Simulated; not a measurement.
**Sn₄Te₈Pb₃: nudged elastic band, vacancy jump**

All numbers below come from an electronic-structure code, DFT PBEsol, scalar-relativistic, plane waves, PAW. Cutoff 420 eV, Γ-centred 3×3×4 k-points, Gaussian smearing of 0.1 eV. Spin–orbit coupling is left out, which matters for the heavy elements here. No spin polarisation.

3 inner image(s), climbing immediate, force tolerance 0.05 eV/Å, at most 60 iterations, fixed cell.

Command:
```bash
dft run input.yaml --threads 4 --pin off --max-ram 9216MiB --backend cpu --events-out ev --progress --plain --runs-dir out
```

Input:
```yaml
crystal:
  lattice:
    - [4.4995024967, -7.793366933, 0.0]
    - [8.9990049934, 0.0, 0.0]
    - [4.4995024967, -2.5977889777, 7.3596680697]
  atoms:
    - { symbol: Sn, position: [0.0, 0.5, 0.5] }
    - { symbol: Sn, position: [0.5, 0.5, 0.5] }
    - { symbol: Sn, position: [0.0, 0.0, 0.5] }
    - { symbol: Sn, position: [0.5, 0.0, 0.5] }
    - { symbol: Te, position: [0.2527714854, 0.7527714854, 0.7413680747] }
    - { symbol: Te, position: [0.7595589555, 0.7457860947, 0.7352321208] }
    - { symbol: Te, position: [0.2457860947, 0.2595589555, 0.7352321208] }
    - { symbol: Te, position: [0.7594507411, 0.2594507411, 0.7350930984] }
    - { symbol: Te, position: [0.7472285146, 0.2472285146, 0.2586319253] }
    - { symbol: Te, position: [0.2404410445, 0.2542139053, 0.2647678792] }
    - { symbol: Te, position: [0.7542139053, 0.7404410445, 0.2647678792] }
    - { symbol: Te, position: [0.2405492589, 0.7405492589, 0.2649069016] }
    - { symbol: Pb, position: [0.0, 0.0, 0.0] }
    - { symbol: Pb, position: [0.5, 0.5, 0.0] }
    - { symbol: Pb, position: [0.0, 0.5, 0.0] }
basis:
  ecutwfc: 420
kpoints:
  mp_grid: { grid: [3, 3, 4] }
hamiltonian:
  xc: pbesol
scf:
  occupations: { method: gaussian, width: 0.1 }
output:
  forces: true
neb:
  images: 3
  f_tol: 0.05
  max_iterations: 60
  order_check: false
  final_atoms:
    - { symbol: Sn, position: [0.0, 0.5, 0.5] }
    - { symbol: Sn, position: [0.5, 0.5, 0.5] }
    - { symbol: Sn, position: [0.0, 0.0, 0.5] }
    - { symbol: Sn, position: [0.5, 0.0, 0.5] }
    - { symbol: Te, position: [0.2595589533, 0.7457860996, 0.7352321252] }
    - { symbol: Te, position: [0.7527714831, 0.7527714831, 0.741368072] }
    - { symbol: Te, position: [0.2594507367, 0.2594507367, 0.7350931009] }
    - { symbol: Te, position: [0.7457860996, 0.2595589533, 0.7352321252] }
    - { symbol: Te, position: [0.7404410467, 0.2542139004, 0.2647678748] }
    - { symbol: Te, position: [0.2472285169, 0.2472285169, 0.258631928] }
    - { symbol: Te, position: [0.7405492633, 0.7405492633, 0.2649068991] }
    - { symbol: Te, position: [0.2542139004, 0.7404410467, 0.2647678748] }
    - { symbol: Pb, position: [-0.5, 0.0, 0.0] }
    - { symbol: Pb, position: [0.5, 0.5, 0.0] }
    - { symbol: Pb, position: [0.0, 0.5, 0.0] }
  climbing: immediate
```

Output (its end):
```
...
    - [4.4995024967, -2.5977889777, 7.3596680697]
  atoms:
    - { symbol: Sn, position: [0.04803643495469906, 0.5008040026392265, 0.501850297012432] }
    - { symbol: Sn, position: [0.45196356535477283, 0.4991959975810926, 0.49814969051694896] }
    - { symbol: Sn, position: [0.008398381664061871, 0.014863819289873625, 0.4683907690179153] }
    - { symbol: Sn, position: [0.49160162423535086, -0.014863818081192304, 0.5316092337166581] }
    - { symbol: Te, position: [0.21412810367077156, 0.767306315483741, 0.754196768569192] }
    - { symbol: Te, position: [0.7644781101553934, 0.7649228538014531, 0.7555535022533707] }
    - { symbol: Te, position: [0.25363446527574374, 0.2281344535646594, 0.766529449296858] }
    - { symbol: Te, position: [0.7517877527318366, 0.324407555328764, 0.6705334723405089] }
    - { symbol: Te, position: [0.7355218875136024, 0.2350771415149385, 0.24444651412354057] }
    - { symbol: Te, position: [0.2858718785434841, 0.23269369469029316, 0.24580325907839015] }
    - { symbol: Te, position: [0.7482122360339416, 0.6755924710635608, 0.3294665190247346] }
    - { symbol: Te, position: [0.24636552342668305, 0.7718655446970634, 0.23347055895802296] }
    - { symbol: Pb, position: [-0.24999996343954511, -2.4802928087759595e-8, -4.227345598185106e-8] }
    - { symbol: Pb, position: [0.49441774933719806, 0.5291363106790195, -0.0203168476136647] }
    - { symbol: Pb, position: [0.005582250542006056, 0.47086368255043565, 0.020316855978548973] }
```

Self-consistency was reached.

Final band:

```
image s (Å)  ΔE (eV)
    0  0.000    0.000
    1  1.330    0.495
    2  2.646    1.123
    3  3.963    0.495
    4  5.293    0.000
```

Highest image over the start 1.123 eV, over the end 1.123 eV. The order of the saddle wasn't checked, and a path that keeps a symmetry can read too high.

By iteration:

| iteration | largest band force component (eV/Å) | highest image (eV) |
| --- | --- | --- |
| 1 | 5.033 | 4.505 |
| 2 | 2.406 | 2.555 |
| 3 | 1.369 | 1.629 |
| 4 | 0.342 | 1.157 |
| 5 | 0.039 | 1.127 |
| 6 | 0.039 | 1.124 |
| 7 | 0.046 | 1.123 |

Images of the last band (Å, true forces in eV/Å):

```xyz
15
Lattice="4.500 -7.793 0.000 8.999 0.000 0.000 4.500 -2.598 7.360" Properties=species:S:1:pos:R:3:forces:R:3 pbc="T T T" image=0 dE_eV=0.0000
Sn    6.749   -1.299    3.680    0.000    0.000    0.000
Sn    8.999   -5.196    3.680    0.000    0.000    0.000
Sn    2.250   -1.299    3.680    0.000    0.000    0.000
Sn    4.500   -5.196    3.680    0.000    0.000    0.000
Te   11.247   -3.896    5.456    0.000    0.000   -0.013
Te   13.437   -7.830    5.411    0.009    0.004   -0.006
Te    6.750   -3.825    5.411    0.001   -0.010   -0.006
Te    9.060   -7.828    5.410   -0.008    0.004   -0.007
Te    6.751   -6.495    1.903    0.000    0.000    0.013
Te    4.561   -2.562    1.949   -0.009   -0.004    0.006
Te   11.248   -6.566    1.949   -0.001    0.010    0.006
Te    8.939   -2.563    1.950    0.008   -0.004    0.007
Pb    0.000    0.000    0.000    0.000    0.000    0.000
Pb    6.749   -3.897    0.000    0.000    0.000    0.000
Pb    4.500    0.000    0.000    0.000    0.000    0.000
15
Lattice="4.500 -7.793 0.000 8.999 0.000 0.000 4.500 -2.598 7.360" Properties=species:S:1:pos:R:3:forces:R:3 pbc="T T T" image=1 dE_eV=0.4946
Sn    6.877   -1.526    3.686   -0.071    0.119   -0.002
Sn    8.806   -4.859    3.675    0.003   -0.001    0.001
Sn    2.335   -1.286    3.513   -0.001    0.009    0.016
Sn    4.452   -5.268    3.847   -0.008    0.009   -0.016
Te   11.234   -3.753    5.491   -0.037   -0.048   -0.034
Te   13.588   -7.932    5.465   -0.120    0.066   -0.054
Te    6.647   -3.892    5.580   -0.024    0.077   -0.047
Te    9.187   -7.641    5.117   -0.091    0.025    0.112
Te    6.639   -6.408    1.860    0.056    0.006    0.037
Te    4.568   -2.748    1.902    0.006    0.140    0.047
Te   11.028   -6.591    2.242    0.023    0.094   -0.112
Te    9.037   -2.496    1.781   -0.056    0.057    0.049
Pb   -0.503    0.875   -0.002    0.325   -0.563    0.000
Pb    6.882   -3.849   -0.123   -0.034   -0.015   -0.013
Pb    4.400   -0.101    0.123    0.030    0.024    0.015
15
Lattice="4.500 -7.793 0.000 8.999 0.000 0.000 4.500 -2.598 7.360" Properties=species:S:1:pos:R:3:forces:R:3 pbc="T T T" image=2 dE_eV=1.1230
Sn    6.981   -1.678    3.693    0.014   -0.009    0.005
Sn    8.767   -4.816    3.666   -0.014    0.009   -0.005
Sn    2.279   -1.282    3.447   -0.002   -0.003   -0.002
Sn    4.470   -5.212    3.912    0.002    0.003    0.002
Te   11.262   -3.628    5.551    0.005    0.004    0.001
Te   13.723   -7.921    5.561    0.000   -0.001   -0.004
Te    6.643   -3.968    5.641   -0.007   -0.003   -0.005
Te    9.319   -7.601    4.935    0.009    0.007    0.009
Te    6.525   -6.367    1.799    0.000    0.001    0.004
Te    4.486   -2.866    1.809   -0.005   -0.004   -0.001
Te   10.929   -6.687    2.425   -0.009   -0.007   -0.009
Te    9.105   -2.527    1.718    0.007    0.003    0.005
Pb   -1.125    1.948    0.000    0.000    0.000    0.000
Pb    6.895   -3.800   -0.150   -0.011   -0.007   -0.015
Pb    4.354   -0.096    0.150    0.011    0.007    0.015
15
Lattice="4.500 -7.793 0.000 8.999 0.000 0.000 4.500 -2.598 7.360" Properties=species:S:1:pos:R:3:forces:R:3 pbc="T T T" image=3 dE_eV=0.4946
Sn    6.942   -1.636    3.685   -0.003    0.001   -0.001
Sn    8.872   -4.969    3.674    0.071   -0.119    0.002
Sn    2.298   -1.226    3.513    0.008   -0.009    0.016
Sn    4.414   -5.208    3.846    0.001   -0.009   -0.016
Te   11.180   -3.746    5.458   -0.006   -0.140   -0.047
Te   13.609   -7.879    5.500   -0.056   -0.006   -0.037
Te    6.711   -3.998    5.578    0.056   -0.057   -0.049
Te    9.220   -7.697    5.117   -0.023   -0.094    0.112
Te    6.660   -6.356    1.895    0.120   -0.066    0.054
Te    4.514   -2.742    1.868    0.037    0.048    0.034
Te   11.061   -6.647    2.242    0.091   -0.025   -0.112
Te    9.102   -2.602    1.780    0.024   -0.077    0.047
Pb   -1.747    3.022    0.002   -0.325    0.563    0.000
Pb    6.848   -3.796   -0.123   -0.030   -0.024   -0.015
Pb    4.367   -0.047    0.123    0.034    0.015    0.013
15
Lattice="4.500 -7.793 0.000 8.999 0.000 0.000 4.500 -2.598 7.360" Properties=species:S:1:pos:R:3:forces:R:3 pbc="T T T" image=4 dE_eV=0.0000
Sn    6.749   -1.299    3.680    0.000    0.000    0.000
Sn    8.999   -5.196    3.680    0.000    0.000    0.000
Sn    2.250   -1.299    3.680    0.000    0.000    0.000
Sn    4.500   -5.196    3.680    0.000    0.000    0.000
Te   11.187   -3.933    5.411    0.009    0.004   -0.006
Te   13.497   -7.793    5.456    0.000    0.000   -0.013
Te    6.810   -3.932    5.410   -0.008    0.004   -0.007
Te    9.000   -7.722    5.411    0.001   -0.010   -0.006
Te    6.811   -6.458    1.949   -0.009   -0.004    0.006
Te    4.501   -2.599    1.903    0.000    0.000    0.013
Te   11.188   -6.460    1.950    0.008   -0.004    0.007
Te    8.998   -2.669    1.949   -0.001    0.010    0.006
Pb   -2.250    3.897    0.000    0.000    0.000    0.000
Pb    6.749   -3.897    0.000    0.000    0.000    0.000
Pb    4.500    0.000    0.000    0.000    0.000    0.000
```

Wall-clock times: PBEsol cell relaxation (4 atoms), 23 s; PBEsol path search (15 atoms), 10 min. They ran on 4 threads (processor not recorded). The times give a sense of scale, and aren't a controlled comparison. The program was a development build.
